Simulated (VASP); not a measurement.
**Ti2Pd: relaxation of cell and atoms with PBE**

Ti2Pd:

```
Ti Pd
1.0
    -1.56111    1.56111    4.98055
     1.56111   -1.56111    4.98055
     1.56111    1.56111   -4.98055
Ti Pd
2 1
Direct
  0.33556 0.33556 0.00000
  0.66444 0.66444 0.00000
  0.00000 0.00000 0.00000
```

* Program: VASP 6.6.1
* Task: relaxation of cell and atoms
* Functional: PBE
* Potentials or basis: VASP PAW PBE potentials, release 64 (Ti_sv, Pd)
* Cutoff: 520 eV
* k mesh: 16 × 16 × 16
* Occupations: gaussian, width 0.1 eV
* Spin: no spin polarisation
* Further INCAR settings: ALGO = Normal; EDIFF = 1e-07; IBRION = 2; POTIM = 0.3; EDIFFG = -0.005; NSW = 60; ISIF = 3

```yaml
Relaxed_volume: 16.18 Å³/atom
Relaxed_cell: a = 5.447 Å, b = 5.447 Å, c = 5.447 Å, α = 146.70°, β = 146.70°, γ = 47.81°
Space_group_after_relaxing_to_0.05_Å: I4/mmm (No. 139)
Energy_gained_by_relaxing: 0.0 meV/atom
Ionic_steps: 2
Pressure_after_relaxing: 0.0 GPa
Band_gap_on_the_k_mesh: none (metal or under the smearing width)
```

Forces in eV/Å, atoms in the order of the input:
```
Ti   0.000  0.000  0.002
Ti   0.000  0.000 -0.002
Pd   0.000  0.000  0.000
```

Final structure:
```
Ti Pd
1.0
    -1.56079    1.56079    4.98020
     1.56079   -1.56079    4.98020
     1.56079    1.56079   -4.98020
Ti Pd
2 1
Direct
  0.33558 0.33558 0.00000
  0.66442 0.66442 0.00000
  0.00000 0.00000 0.00000
```

Levels at points of the mesh, in eV from the Fermi level:
| k point | band 15 | band 16 | band 17 | band 18 | band 19 | band 20 |
| --- | --- | --- | --- | --- | --- | --- |
| (0.00, 0.00, 0.00) | -2.48 | -1.51 | 0.82 | 1.13 | 1.13 | 1.26 |
| (0.50, 0.00, 0.00) | -0.93 | -0.61 | -0.45 | 0.35 | 0.68 | 1.10 |
| (0.50, 0.50, 0.00) | -1.39 | -0.70 | -0.65 | -0.64 | 1.13 | 2.05 |
| (0.50, 0.50, 0.50) | -2.71 | -0.84 | 0.38 | 0.58 | 0.58 | 0.67 |

Run time: 31 min on 1 thread of Intel(R) Xeon(R) Platinum 8175M CPU @ 2.50GHz (Skylake/Cascade Lake) (shared host), peak memory 0.53 GiB.
